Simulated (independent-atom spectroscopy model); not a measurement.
Simulated ion backscattering from a thin film (Rutherford cross sections with L'Ecuyer screening, mean atomic weights, no energy loss or resonances); ideal resolution, and atoms about as light as the ion give no peak. Conditions: 3 MeV ⁷Li ions, scattering angle 120°.

Question: Which composition gives this spectrum?

| energy (keV) | relative intensity |
| --- | --- |
| 722 | 2.2 |
| 1226 | 0.96 |
| 2712 | 100.0 |

In this model the signal per atom, relative to the largest, is 0.00740 for the peak at 722, 0.0193 for the peak at 1226, 1.00 for the peak at 2712.

A. MgBi₂O₆
B. MgBi₂O₄
C. MgBi₄O₈
D. MgBi₄O₉

Answer: A. Assignments: 722 O, 1226 Mg, 2712 Bi. Intensity over signal per atom gives O 2.2/0.00740 ≈ 300, Mg 0.96/0.0193 ≈ 50, Bi 100.0/1.00 ≈ 100, in the ratio 6 : 1 : 2.
